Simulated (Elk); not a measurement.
CdTe under changes of volume

One of the cells (32.922 Å³/atom); the others are scaled copies at fixed shape and fractional positions:

```
CELL_PARAMETERS angstrom
0.00000 3.20500 3.20500
3.20500 0.00000 3.20500
3.20500 3.20500 0.00000
ATOMIC_POSITIONS crystal
Te 0.75000 0.75000 0.75000
Cd 0.00000 0.00000 0.00000
```

```yaml
Program: Elk 11.2.3 (patched build)
Functional: LDA
Potentials_or_basis: APW+lo converged
rgkmax: 10
k_mesh: 7 × 7 × 7
Occupations: fermi-dirac, width 0.05 eV
Spin: no spin polarisation
```

```tsv
volume (Å³/atom)	energy over the lowest point (meV/atom)	gap on the mesh (eV)
30.947	19.33	0.80
31.605	8.23	0.73
32.263	1.93	0.67
32.922	0.00	0.61
33.580	?	?
34.239	7.00	0.49
34.897	15.17	0.43
```

Q: What does the run at 33.580 Å³/atom give?

A: Energy over the lowest point 1.78 meV/atom; gap on the mesh 0.55 eV.

Worked out: A Birch-Murnaghan fit of order 3 (a polynomial in V^(-2/3)) to the other rows has its minimum at 32.92 Å³/atom with B0 = V·E''(V) = 46 GPa and B' = 5.1. It gives 1.81 meV/atom at 33.580 Å³/atom, against the run's 1.78. A straight line through the other rows of the gap, of slope -3.05 eV per unit of ln V (its deformation potential), gives 0.55 eV, against the run's 0.55.

Energies are extrapolated to zero smearing.

Caveats: spin-orbit coupling is left out, which moves the levels of the heavy elements; some core charge leaks from the spheres.

Cost: 7 timed runs behind this (LDA equation of state; inputs of 2 atoms) needed 2.4 to 3.1 min of wall time each (median 2.8 min), on 2 threads of Arm Neoverse V1. Launch command: `OMP_NUM_THREADS=2 elk`. The hosts were shared with other jobs.
